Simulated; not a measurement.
# Ta2CoO6 (P4_2/mnm): magnetic orders compared

Aim: at the geometry relaxed with parallel moments, start Ta2CoO6 (P4_2/mnm) in several magnetic orders and compare their energies.

Method: DFT PBE, scalar-relativistic, plane waves, PAW.

### 1 The structure to begin with

The structure is tetragonal, space group P4_2/mnm (No. 136). Conventional cell: a = 4.803 Å, b = 4.803 Å, c = 9.122 Å, α = 90.00°, β = 90.00°, γ = 90.00°. Ta (site symmetry 2mm) has 6 O at 1.98 to 2.02 Å as nearest neighbours. Co (site symmetry mmm) has 6 O at 2.11 to 2.12 Å as nearest neighbours. O (site symmetry m2m) is surrounded by 2 Ta at 2.02 Å and 1 Co at 2.11 Å. Around O (site symmetry m) lie 2 Ta at 1.98 to 2.00 Å and 1 Co at 2.12 Å.

As a file:

```cif
data_structure
_symmetry_space_group_name_H-M 'P4_2/mnm'
_symmetry_Int_Tables_number 136
_cell_length_a 4.8027
_cell_length_b 4.8027
_cell_length_c 9.1225
_cell_angle_alpha 90.000
_cell_angle_beta 90.000
_cell_angle_gamma 90.000
_cell_volume 210.42
loop_
_atom_site_label
_atom_site_type_symbol
_atom_site_symmetry_multiplicity
_atom_site_Wyckoff_symbol
_atom_site_fract_x
_atom_site_fract_y
_atom_site_fract_z
_atom_site_occupancy
Ta1 Ta 4 e 0.00000 0.00000 0.32985 1
Co1 Co 2 a 0.00000 0.00000 0.00000 1
O1 O 4 f 0.31065 0.31065 0.00000 1
O2 O 8 j 0.29478 0.29478 0.32457 1
```

An earlier run at PBE left this cell at 11.690 Å³/atom and 0.01 GPa (6×6×4 mesh).

### 2 Antiferromagnetic, in the cell as typed

Contents of input.yaml:

```yaml
crystal:
  lattice:
    - [4.8027320916, 0.0, 0.0]
    - [0.0, 4.8027320916, 0.0]
    - [0.0, 0.0, 9.1224930784]
  atoms:
    - { symbol: Ta, position: [0.0, 0.0, 0.3298545883] }
    - { symbol: Ta, position: [0.5, 0.5, 0.8298545883] }
    - { symbol: Ta, position: [0.5, 0.5, 0.1701454117] }
    - { symbol: Ta, position: [0.0, 0.0, 0.6701454117] }
    - { symbol: Co, position: [0.0, 0.0, 0.0], spin: 3.0 }
    - { symbol: Co, position: [0.5, 0.5, 0.5], spin: -3.0 }
    - { symbol: O, position: [0.3106548528, 0.3106548528, 0.0] }
    - { symbol: O, position: [0.1893451472, 0.8106548528, 0.5] }
    - { symbol: O, position: [0.6893451472, 0.6893451472, 0.0] }
    - { symbol: O, position: [0.8106548528, 0.1893451472, 0.5] }
    - { symbol: O, position: [0.2947803494, 0.2947803494, 0.3245679052] }
    - { symbol: O, position: [0.2052196506, 0.7947803494, 0.8245679052] }
    - { symbol: O, position: [0.7052196506, 0.7052196506, 0.3245679052] }
    - { symbol: O, position: [0.7947803494, 0.2052196506, 0.8245679052] }
    - { symbol: O, position: [0.7947803494, 0.2052196506, 0.1754320948] }
    - { symbol: O, position: [0.7052196506, 0.7052196506, 0.6754320948] }
    - { symbol: O, position: [0.2052196506, 0.7947803494, 0.1754320948] }
    - { symbol: O, position: [0.2947803494, 0.2947803494, 0.6754320948] }
basis:
  ecutwfc: 420
  ecutrho_ratio: 4
kpoints:
  mp_grid: { grid: [6, 6, 4] }
hamiltonian:
  xc: pbe
scf:
  occupations: { method: gaussian, width: 0.05 }
  lower_state_search: "off"
output:
  forces: true
  stress: true
  eigenvalues: true
  populations: true
magnetization:
  spin_polarized: true
```

Command:

```console
> dft run input.yaml --threads 4 --pin off --max-ram 10240MiB --backend cpu --events-out ev --progress --plain --runs-dir out
```

Log:

```text
Warning: RAYON_NUM_THREADS=4 ignored (pool sized by the plan → 4); use --threads N
Engine: dft, x86_64-unknown-linux-gnu
Pseudopotentials: kind: paw
Pseudopotential: Ta, paw, valence charge 13, recommended cutoff 420 eV (normal), Ta.paw
Pseudopotential: Co, paw, valence charge 17, recommended cutoff 420 eV (normal), Co.paw
Pseudopotential: O, paw, valence charge 6, recommended cutoff 420 eV (normal), O.paw
Functional definition: PBE
  parameter kappa = 0.804
  parameter beta = 0.06672455060314922
  exchange = pbe_x(kappa = kappa, mu = beta*pi^2/3)
  correlation = pbe_c(beta = beta)
Crystal: 18 atoms, lattice volume = 210.422 Å³
Basis set: ecut = 420 eV, 4091 PW (Γ), exchange–correlation on 72×72×128 points (8 copies of the dense FFT grid, shifted against one another)
Bands: 100, of which v1, the nominal top of the filled ones, is band 79 counted from 1 (78 counted from 0)
Symmetry: 8 space group operations
Space group: Cmmm (ITA 65), of the structure as read, at distance tolerance 5.9e-5 Å
Magnetic group: BNS 136.498 (UNI 1158), of the structure as read, at distance tolerance 5.9e-5 Å
k-points: 39 of 144
Non-local potential: Ta, projectors of the file, l = 0: 3, l = 1: 2, l = 2: 2, l = 3: 1
Non-local potential: Co, projectors of the file, l = 0: 3, l = 1: 2, l = 2: 3, l = 3: 1
Non-local potential: O, projectors of the file, l = 0: 2, l = 1: 2, l = 2: 1
PAW form: soft (Blöchl's): semilocal exchange-correlation on the pseudo side does not see the compensation charge
PAW one-centre angular grid: Ta, 590 points (default); XC on 64 Gauss nodes
PAW one-centre angular grid: Co, 590 points (default); XC on 64 Gauss nodes
PAW one-centre angular grid: O, 110 points (default); XC on 64 Gauss nodes
Initial density: superposition of atomic densities (chi_scale 0.1, normalization cell, long waves kept (reshape's long-wave potential 0.00 eV rms))
Starting moments: Σ|m| = 6 μB on 2 of 18 sites
Starting magnetic order: altermagnet, d-wave, planar spin-momentum locking; spin-degenerate planes through Γ normal to [0 1 0], [1 0 0] of the run's lattice
Initial wavefunctions: pseudopotential atomic-orbital guess
Functional: x = pbe(κ = 0.804, μ = 0.2195149727645171), c = pbe(β = 0.06672455060314922)
SCF iter   1: F=—  HF=-56812.245558 eV  |F-HF|=—  |Δ(HF+E_count)|=         —  Δρ=1.52e-1 (↑1.52e-1 ↓1.52e-1)  dr2=1.16e2  dr2_m=1.45e1  M=0.000 μB ∫|m|=3.169 μB  β_m=0.30  ethr=3.10e-3  ⟨swp⟩=5.0  Hψ=25499  notcnv=0  defer=565
preconditioner: auto → Kerker (q_TF=auto, 2.601 Å⁻¹)  [metal: Δε(μ)=0.005 eV  Ē_g=11.265 eV  σ=0.050 eV  W_gap=0.05  n_scr=54 (ndim 8)  ℏωp=26.8 eV  f_vac=0.000  D(μ)=15.73/eV (n_scr^D=166)]
spin=Collinear: Kerker preconditioning applied to the charge; magnetization (m = ρ↑ − ρ↓) channel mixes plain (no charge-response kernel on spin).
SCF iter   2: F=—  HF=-56805.187488 eV  |F-HF|=—  |Δ(HF+E_count)|=    7.06e0  Δρ=5.93e-2 (↑5.93e-2 ↓5.93e-2)  dr2=1.47e1  dr2_m=3.55e-1  M=0.000 μB ∫|m|=6.360 μB  β_m=0.30  ethr=3.10e-3  ⟨swp⟩=3.9  Hψ=17121  notcnv=0  defer=1020
SCF iter   3: F=—  HF=-56803.119381 eV  |F-HF|=—  |Δ(HF+E_count)|=    2.07e0  Δρ=3.10e-2 (↑3.10e-2 ↓3.10e-2)  dr2=3.22e0  dr2_m=4.17e-1  M=-0.001 μB ∫|m|=5.972 μB  β_m=0.30  ethr=3.10e-3  ⟨swp⟩=2.5  Hψ=15776  notcnv=0  defer=1054
SCF iter   4: F=—  HF=-56803.698205 eV  |F-HF|=—  |Δ(HF+E_count)|=   5.79e-1  Δρ=3.65e-2 (↑3.65e-2 ↓3.52e-2)  dr2=3.31e0  dr2_m=6.41e-1  M=0.070 μB ∫|m|=5.866 μB  β_m=0.30  ethr=2.04e-3  ⟨swp⟩=2.3  Hψ=15763  notcnv=0  defer=1054
SCF iter   5: F=—  HF=-56803.115637 eV  |F-HF|=—  |Δ(HF+E_count)|=   5.83e-1  Δρ=2.63e-2 (↑2.03e-2 ↓2.63e-2)  dr2=2.11e0  dr2_m=3.73e-1  M=-0.533 μB ∫|m|=5.974 μB  β_m=0.30  ethr=2.04e-3  ⟨swp⟩=2.0  Hψ=10143  notcnv=0  defer=1054
SCF iter   6: F=—  HF=-56803.250393 eV  |F-HF|=—  |Δ(HF+E_count)|=   1.35e-1  Δρ=6.64e-2 (↑6.64e-2 ↓5.90e-2)  dr2=1.92e1  dr2_m=3.68e0  M=1.922 μB ∫|m|=6.042 μB  β_m=0.30  ethr=1.33e-3  ⟨swp⟩=2.4  Hψ=7280  notcnv=0  defer=1054
SCF iter   7: F=—  HF=-56803.293279 eV  |F-HF|=—  |Δ(HF+E_count)|=   4.29e-2  Δρ=4.51e-2 (↑4.36e-2 ↓4.51e-2)  dr2=1.36e1  dr2_m=1.26e0  M=1.673 μB ∫|m|=6.070 μB  β_m=0.30  ethr=1.33e-3  ⟨swp⟩=2.1  Hψ=9927  notcnv=0  defer=1029
SCF iter   8: F=—  HF=-56803.190546 eV  |F-HF|=—  |Δ(HF+E_count)|=   1.03e-1  Δρ=3.31e-2 (↑3.31e-2 ↓3.31e-2)  dr2=9.61e0  dr2_m=3.97e-1  M=1.497 μB ∫|m|=6.038 μB  β_m=0.30  ethr=1.33e-3  ⟨swp⟩=2.4  Hψ=7216  notcnv=0  defer=1029
SCF iter   9: F=—  HF=-56803.044366 eV  |F-HF|=—  |Δ(HF+E_count)|=   1.46e-1  Δρ=2.77e-2 (↑2.70e-2 ↓2.77e-2)  dr2=3.29e-1  dr2_m=1.14e0  M=0.083 μB ∫|m|=6.006 μB  β_m=0.30  ethr=1.33e-3  ⟨swp⟩=2.0  Hψ=9307  notcnv=0  defer=1043
SCF iter  10: F=—  HF=-56803.213042 eV  |F-HF|=—  |Δ(HF+E_count)|=   1.69e-1  Δρ=4.88e-2 (↑4.76e-2 ↓4.88e-2)  dr2=7.72e0  dr2_m=2.94e0  M=-1.062 μB ∫|m|=6.030 μB  β_m=0.30  ethr=2.08e-4  ⟨swp⟩=2.8  Hψ=11351  notcnv=0  defer=1060
[... 21 lines left out ...]
spin-set hold was let go at iteration 30 (at or past its limit, not by a criterion on the site moments or on the charge that they waited for): the magnetisation degrees of freedom join the quasi-Newton model from the next iteration; the mixer history was flushed
[... 18 lines left out ...]
SCF iter  49: F=—  HF=-56803.413379 eV  |F-HF|=—  |Δ(HF+E_count)|=   1.38e-6  Δρ=4.13e-5 (↑4.13e-5 ↓3.46e-5)  dr2=1.12e-5  dr2_m=1.69e-7  M=0.000 μB ∫|m|=6.029 μB  β_m=0.64  ethr=1.23e-8  ⟨swp⟩=2.0  Hψ=12822  notcnv=0  defer=1108
SCF iter  50: F=—  HF=-56803.413377 eV  |F-HF|=—  |Δ(HF+E_count)|=   1.85e-6  Δρ=1.17e-5 (↑1.17e-5 ↓1.08e-5)  dr2=8.86e-7  dr2_m=4.61e-8  M=0.000 μB ∫|m|=6.029 μB  β_m=0.82  ethr=7.12e-9  ⟨swp⟩=2.0  Hψ=12830  notcnv=0  defer=1108
SCF iter  51: F=—  HF=-56803.413377 eV  |F-HF|=—  |Δ(HF+E_count)|=   2.15e-9  Δρ=5.58e-6 (↑4.48e-6 ↓5.58e-6)  dr2=2.08e-7  dr2_m=6.54e-9  M=0.000 μB ∫|m|=6.029 μB  β_m=0.91  ethr=5.61e-10  ⟨swp⟩=2.0  Hψ=12790  notcnv=0  defer=1108
SCF iter  52: F=—  HF=-56803.413377 eV  |F-HF|=—  |Δ(HF+E_count)|=   1.86e-8  Δρ=5.49e-6 (↑5.49e-6 ↓4.55e-6)  dr2=1.58e-7  dr2_m=2.53e-9  M=0.000 μB ∫|m|=6.029 μB  β_m=0.81  ethr=1.31e-10  ⟨swp⟩=2.0  Hψ=12790  notcnv=0  defer=1108
iter 53 met the thresholds in force, and the SCF goes on: an eigenvalue changes by 0.74 meV, over its tolerance of 0.50 meV (output.eigenvalues, Limitations)
SCF iter  53: F=-56803.413377 eV  HF=-56803.413377 eV  |F-HF|=2.37e-8  |Δ(HF+E_count)|=   1.82e-8  Δρ=2.31e-6 (↑2.31e-6 ↓1.98e-6)  dr2=3.07e-8  dr2_m=5.89e-10  M=0.000 μB ∫|m|=6.029 μB  β_m=0.72  ethr=6.33e-11  ⟨swp⟩=9.9  Hψ=36233  notcnv=0
iter 54 met the thresholds in force, and the SCF goes on: an eigenvalue changes by 0.08 meV, over its tolerance of 0.06 meV (output.eigenvalues, Limitations)
SCF iter  54: F=-56803.413377 eV  HF=-56803.413377 eV  |F-HF|=5.82e-10  |Δ(HF+E_count)|=   2.50e-9  Δρ=6.64e-7 (↑6.64e-7 ↓5.93e-7)  dr2=2.99e-9  dr2_m=9.63e-11  M=0.000 μB ∫|m|=6.029 μB  β_m=1.00  ethr=1.94e-11  ⟨swp⟩=2.0  Hψ=20540  notcnv=0
Mixer restart at iter 54: flushing history
SCF iter  55: F=-56803.413377 eV  HF=-56803.413377 eV  |F-HF|=1.75e-8  |Δ(HF+E_count)|=   3.85e-9  Δρ=1.62e-6 (↑1.44e-6 ↓1.62e-6)  dr2=1.76e-8  dr2_m=1.40e-10  M=0.000 μB ∫|m|=6.029 μB  ethr=1.89e-12  ⟨swp⟩=1.0  Hψ=20942  notcnv=0
SCF 1 converged in 55 iterations: F = -56803.413377 eV  dr2 = 1.76e-8
SCF converged after 55 iterations
an eigenvalue changed by more than its tolerance at an iteration that met the thresholds in force, so the SCF went on 2 times, its first undamped step at iteration 54: the last check found none over its tolerance
Magnetization: 0.0000 μB (79.0000 up, 79.0000 down)
Absolute magnetization: 6.0270 μB (∫|ρ↑−ρ↓|, with the PAW one-centre terms)
Spin contamination: 3.0195 ħ² per cell (⟨S²⟩ above its minimum at these occupations)
Per-site moments (μB) at R_I (Å): [(-0.015321151717695164, 0.8174747438498656), (0.01532118118424563, 0.817474743849866), (0.015321181184245367, 0.8174747438498657), (-0.01532115171769552, 0.817474743849866), (2.492092222524154, 0.8703730881150901), (-2.4920951771329096, 0.8703730881150901), (0.04293932059784221, 0.8314809964315212), (-0.04293909402998978, 0.8314809964315212), (0.042939320597842216, 0.8314809964315212), (-0.04293909402998998, 0.8314809964315212), (-0.040173308301657176, 0.8174747438498657), (0.04017394139621539, 0.817474743849866), (-0.04017330830165709, 0.8174747438498657), (0.040173941396215364, 0.817474743849866), (0.04017394139621512, 0.8174747438498656), (-0.040173308301657225, 0.817474743849866), (0.04017394139621538, 0.8174747438498656), (-0.04017330830165707, 0.8174747438498661)]
Free energy (F): -56803.413377 eV
Harris-Foulkes:  -56803.413377 eV  (|F-HF|=1.75e-8)
Internal energy: -56803.413377 eV  (E = F + TS)
E sigma→0 (E₀):  -56803.413377 eV
Fermi energy:    10.993626 eV
--- Per-component energies (eV) ---
  E_band       = -1563.204669
  E_kinetic    = 4431.891998
  E_local      = -14897.233464  (includes V_loc(G=0)·N_el)
  E_nonlocal   = 1561.156719
  E_hartree    = 5770.344807
  E_xc         = -2062.843395
  E_vxc        = -2336.731250  (∫ρ·V_xc dr)
  E_paw        = -38519.918692  (= ΣΔE_a)
  E_vpaw       = -1862.996052  (= ΣTr[D̂ρ^β])
  E_aug_tail   = 0.029532  (compensation charges beyond the density's cutoff)
  E_ewald      = -13086.840881
  E_smearing   = -0.000000  (= −TS)
  E_closure    = 0.000000  (closes the sum)
  Σ components = -56803.413377   (vs F -56803.413377, Δ=0.00e0)
--- Forces (eV/Å), atoms counted from 1 ---
  atom   1  Ta     0.00000000     0.00000000    -0.00167535
  atom   2  Ta     0.00000000    -0.00000000    -0.00170061
  atom   3  Ta     0.00000000    -0.00000000     0.00170061
  atom   4  Ta     0.00000000     0.00000000     0.00167535
  atom   5  Co    -0.00000000    -0.00000000     0.00000000
  atom   6  Co     0.00000000     0.00000000     0.00000000
  atom   7  O      0.00213824     0.00213824     0.00000000
  atom   8  O     -0.00214405     0.00214405     0.00000000
  atom   9  O     -0.00213824    -0.00213824     0.00000000
  atom  10  O      0.00214405    -0.00214405     0.00000000
  atom  11  O      0.00266676     0.00266676    -0.00411332
  atom  12  O     -0.00264546     0.00264546    -0.00408113
  atom  13  O     -0.00266676    -0.00266676    -0.00411332
  atom  14  O      0.00264546    -0.00264546    -0.00408113
  atom  15  O      0.00264546    -0.00264546     0.00408113
  atom  16  O     -0.00266676    -0.00266676     0.00411332
  atom  17  O     -0.00264546     0.00264546     0.00408113
  atom  18  O      0.00266676     0.00266676     0.00411332
  max |Σ_I F_I| component: 2.60e-18 eV/Å
--- Stress (GPa, compression-positive) ---
       -0.008479      -0.000011       0.000000
       -0.000011      -0.008479       0.000000
        0.000000       0.000000       0.081702
  P = ⅓ Tr σ = 0.0216 GPa (0.216 kbar)
--- Band table (eV; the first three rows and the last of 78) ---
[... 4 lines left out ...]
--- Löwdin populations: 18 sites ---
  site symbol       q [e]    m [muB]
     0     Ta     11.2734    -0.0389
     1     Ta     11.2734     0.0389
     2     Ta     11.2734     0.0389
     3     Ta     11.2734    -0.0389
     4     Co     15.7518     2.5684
     5     Co     15.7518    -2.5684
     6      O      6.7290     0.0545
     7      O      6.7290    -0.0545
     8      O      6.7290     0.0545
     9      O      6.7290    -0.0545
    10      O      6.7224    -0.0521
    11      O      6.7224     0.0521
    12      O      6.7224    -0.0521
    13      O      6.7224     0.0521
    14      O      6.7224     0.0521
    15      O      6.7224    -0.0521
    16      O      6.7224     0.0521
    17      O      6.7224    -0.0521
  spilling = 0.004476 (of n_electrons = 158.000000)
```

It took 88 s on 4 threads of Intel Xeon Platinum 8488C (Sapphire Rapids), shared host; peak memory 1.7 GiB.

Result: volume 11.690 Å³/atom, pressure 0.02 GPa, mesh gap 0.57 eV, moments in the atoms' spheres Co 2.49, -2.49 μB.

In this order, neighbours among magnetic atoms: 4 of 4 parallel, 0 of 8 parallel (shell by shell, nearest first).

### 3 No spin polarisation

input.yaml, as its differences from that of step 2:

```diff
@@ -10,4 +10,4 @@
     - { symbol: Ta, position: [0.0, 0.0, 0.6701454117] }
-    - { symbol: Co, position: [0.0, 0.0, 0.0], spin: 3.0 }
-    - { symbol: Co, position: [0.5, 0.5, 0.5], spin: -3.0 }
+    - { symbol: Co, position: [0.0, 0.0, 0.0] }
+    - { symbol: Co, position: [0.5, 0.5, 0.5] }
     - { symbol: O, position: [0.3106548528, 0.3106548528, 0.0] }
@@ -33,3 +33,2 @@
   occupations: { method: gaussian, width: 0.05 }
-  lower_state_search: "off"
 output:
@@ -38,4 +37 @@
   eigenvalues: true
-  populations: true
-magnetization:
-  spin_polarized: true
```

Command:

```console
> dft run input.yaml --threads 4 --pin off --max-ram 10240MiB --backend cpu --events-out ev --progress --plain --runs-dir out
```

Log (excerpt; [...] marks lines left out):

```text
Warning: RAYON_NUM_THREADS=4 ignored (pool sized by the plan → 4); use --threads N
[...]
[... 5 set-up lines as earlier in the session ...]
[...]
Crystal: 18 atoms, lattice volume = 210.422 Å³
Basis set: ecut = 420 eV, 4091 PW (Γ), exchange–correlation on 72×72×128 points (8 copies of the dense FFT grid, shifted against one another)
Bands: 97, of which v1, the nominal top of the filled ones, is band 79 counted from 1 (78 counted from 0)
Symmetry: 16 space group operations
Space group: P42/mnm (ITA 136), of the structure as read, at distance tolerance 5.9e-5 Å
k-points: 30 of 144
[...]
SCF converged after 12 iterations
Free energy (F): -56801.567786 eV
[...]
E sigma→0 (E₀):  -56801.551773 eV
Entropy (-TS):   -0.032025 eV (-1.779 meV/atom)
Fermi energy:    11.196418 eV
[...]
--- Forces (eV/Å), atoms counted from 1 ---
  atom   1  Ta     0.00000000     0.00000000     0.33191311
  atom   2  Ta     0.00000000     0.00000000     0.33191311
  atom   3  Ta     0.00000000     0.00000000    -0.33191311
  atom   4  Ta     0.00000000     0.00000000    -0.33191311
  atom   5  Co     0.00000000    -0.00000000     0.00000000
  atom   6  Co     0.00000000     0.00000000     0.00000000
  atom   7  O     -0.28439160    -0.28439160     0.00000000
  atom   8  O      0.28439160    -0.28439160     0.00000000
[...]
--- Stress (GPa, compression-positive) ---
       -2.656483       0.000000       0.000000
        0.000000      -2.656483       0.000000
        0.000000       0.000000      -6.015833
  P = ⅓ Tr σ = -3.7763 GPa (-37.763 kbar)
--- Band table (eV; the first three rows and the last of 30) ---
[...]
```

Run time: 7.2 s. Hardware: 4 threads of Intel Xeon Platinum 8488C (Sapphire Rapids), shared host; peak memory 1.1 GiB.

This gives: volume 11.690 Å³/atom, pressure -3.78 GPa, no gap.

### 4 The orders side by side

| order | above the lowest (meV/atom) | largest moment (μB) | pressure (GPa) | gap on the mesh (eV) | order kept |
| --- | --- | --- | --- | --- | --- |
| ferromagnetic | 0.0 | 2.50 | 0.0 | 0.52 | yes |
| antiferromagnetic, in the cell as typed | 0.4 | 2.49 | 0.0 | 0.57 | yes |
| no spin polarisation | 103.8 | 0.00 | -3.8 | 0.00 | yes |

The first row is the run of the earlier session that started with parallel moments (-3155.7456 eV/atom).

### 5 Results

| quantity | value |
| --- | --- |
| orders tried | 3 |
| lowest | ferromagnetic |
| largest moment there | 2.50 μB |
| next above it | antiferromagnetic, in the cell as typed, 0.4 meV/atom |

In words: Of the orders that kept their pattern, the lowest is: ferromagnetic. The next lies 0.4 meV/atom higher, too close to settle here. Under stress at this geometry, and so lower once relaxed: no spin polarisation (-3.8 GPa). Only these orders were tried, at zero temperature; the one found in experiment may not be among them. Spin–orbit coupling is left out, though the cell holds Ta; in elements this heavy it can shift levels and gaps by tenths of an eV.
